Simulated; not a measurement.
Crystal: GdSi2Rh2.

```
CELL_PARAMETERS angstrom
-2.02712 2.02712 5.00637
2.02712 -2.02712 5.00637
2.02712 2.02712 -5.00637
ATOMIC_POSITIONS crystal
Gd 0.00000 0.00000 0.00000
Rh 0.25000 0.75000 0.50000
Rh 0.75000 0.25000 0.50000
Si 0.37687 0.37687 0.00000
Si 0.62313 0.62313 0.00000
```

The cell is a database's computed one.

Base run:

| Quantity | Value |
| --- | --- |
| Program | unnamed code |
| Functional | BLYP |
| Potentials or basis | built-in PAW |
| Cutoff | 420 eV |
| Density cutoff | 1680 eV |
| k mesh | 9 × 9 × 9 |
| Occupations | fermi-dirac, width 0.05 eV |
| Spin | collinear spin, ferromagnetic start |
| Starting moments | [7.0, 0.6, 0.6, 0.0, 0.0] μB |

Its results: band gap on the k mesh none (metal or under the smearing width); pressure 9.3 GPa; net moment 7.09 μB per cell; site moments Gd +6.95; Rh +0.02; Si -0.00 μB; largest force 0.309 eV/Å.

The run is repeated on the same cell with these changes: functional from BLYP to PBEsol. What comes out?

Band gap on the k mesh none (metal or under the smearing width); pressure -3.2 GPa; net moment 7.12 μB per cell; site moments Gd +6.98; Rh +0.02; Si -0.00 μB; largest force 0.054 eV/Å.

PBEsol binds more tightly than BLYP, so the same cell stands under less pressure.

Caveats: spin-orbit coupling is left out, which moves the levels of the heavy elements; without U or exact exchange the f levels are misplaced, which can close gaps and shift moments and volumes; the PAW data sets come from PBE, with cores solved anew for the run's functional, which leaves a small shift of forces and pressure; the potentials were made for another functional, which shifts forces and pressure (some runs).

Not every run made on this cell is shown here.

Wall times with 5 atoms in the input: BLYP band structure, 40 s on 2 threads of Arm Neoverse V2; PBEsol band structure, 54 s on 2 threads of Arm Neoverse V1. Launch command: `dft run input.yaml --threads 2 --pin off --max-ram 5632MiB --backend cpu --events-out ev --progress --plain --runs-dir out`. Each time covers all that its run computed. The hosts were shared, and the program was a development build.
